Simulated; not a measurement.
NbTe2:

```
Te Nb
1.0
     3.72046    0.00000    0.00000
    -1.86023    3.22202    0.00000
     0.00000    0.00000    7.14827
Te Nb
2 1
Direct
  0.33333 0.66667 0.25437
  0.66667 0.33333 0.74563
  0.00000 0.00000 0.00000
```

Measurements of this composition are mostly on another form, of space group No. 12.

Base run:

| Property | Result |
| --- | --- |
| Program | unnamed code |
| Functional | PBEsol |
| Potentials or basis | all-electron LAPW, scalar-relativistic |
| Cutoff | 218 eV |
| Density cutoff | 871 eV |
| Basis error allowed | 0.002 eV/atom |
| k mesh | 8 × 8 × 4 |
| Occupations | fermi-dirac, width 0.05 eV |
| Spin | no spin polarisation |

Its results: band gap on the k mesh none (metal or under the smearing width); pressure -3.5 GPa; largest force 0.131 eV/Å.

Q: After a change of settings the same cell gave: band gap on the k mesh none (metal or under the smearing width); pressure -0.9 GPa; largest force 0.071 eV/Å. Which change was it?
A. basis error allowed from 0.002 eV/atom to 0.001 eV/atom
B. k mesh from 8 × 8 × 4 to 5 × 5 × 2; occupations from fermi-dirac, width 0.05 eV to fermi-dirac, width 0.03 eV
C. hubbard terms from none to Nb d U = 6 eV
D. hubbard terms from none to Nb d U = 2 eV

A: C.

Caveats: this functional lacks dispersion, which binds the layers, so the pressure and a relaxed spacing across them are unreliable; U is the effective U less J, on atomic orbitals that reach past the spheres (some runs); U without spin polarisation on a metal has little footing (some runs); the U is typed as a test and isn't derived for this compound (some runs).

Not every run made on this cell is shown here.

Timing: 10 timed runs behind this (inputs of 3 atoms) took 4.5 to 26 s of wall time each (median 14 s), on 2 threads of Arm Neoverse V1 or Arm Neoverse V2. Among them: PBEsol single point (2 runs), 4.5 to 13 s each; PBEsol band structure, 16 s. Launch command: `dft run input.yaml --threads 2 --pin off --max-ram 8192MiB --backend cpu --events-out ev --progress --plain --runs-dir out`. The times give a sense of scale, and aren't a controlled comparison. The hosts were shared, so the times are rough. The program was a development build.
